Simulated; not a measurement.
## Debugging a calculation of SiNi

Intended: SiNi, PBE, plane waves and PAW. The input:

```yaml
crystal:
  lattice:
    - [3.02662, 0.0, 0.0]
    - [0.0, 3.2735, 0.0]
    - [0.0, 0.0, 4.69776]
  atoms:
    - { symbol: Si, position: [0.5, 0.5, 0.8423] }
    - { symbol: Si, position: [0.0, 0.0, 0.1577] }
    - { symbol: Ni, position: [0.5, 0.5, 0.34422] }
    - { symbol: Ni, position: [0.0, 0.0, 0.65578] }
basis:
  ecutwfc: 420
kpoints:
  mp_grid: { grid: [14, 12, 10] }
hamiltonian:
  xc: pbe
scf:
  occupations: { method: gaussian, width: 0.1 }
output:
  forces: true
  stress: true
  eigenvalues: true
magnetization:
  spin_orbit: true
```

Command:

```bash
dft run input.yaml --threads 1 --pin off --max-ram 2560MiB --backend cpu --events-out ev --progress --plain --runs-dir out
```

From the log:

```text
Error: inconsistent input (magnetization.spin_orbit, magnetization.noncollinear): true requires noncollinear: true — spin–orbit coupling acts on 2-spinor wavefunctions; set both flags
```

Task: Which fault does the input hold?
A. A Hubbard U on a shell that the atom lacks
B. A cutoff meant in rydberg typed as eV
C. A charge on a gapped cell under fixed occupations
D. Spin-orbit coupling without non-collinear spin
E. Starting moments without spin polarisation

Result: D. The coupling acts on two-component spinors. The cure is the spin-orbit key removed, as no coupling was intended (to keep it, non-collinear spin must be switched on).

Mended input, as a difference:

```diff
-magnetization:
-  spin_orbit: true
```

The mended run converges, with no gap, a pressure of 1.12 GPa.

Time of the mended run: 23 s on 1 thread of Arm Neoverse V2, on a shared host, peak memory 0.54 GiB.

This form isn't the usual stable structure of the compound.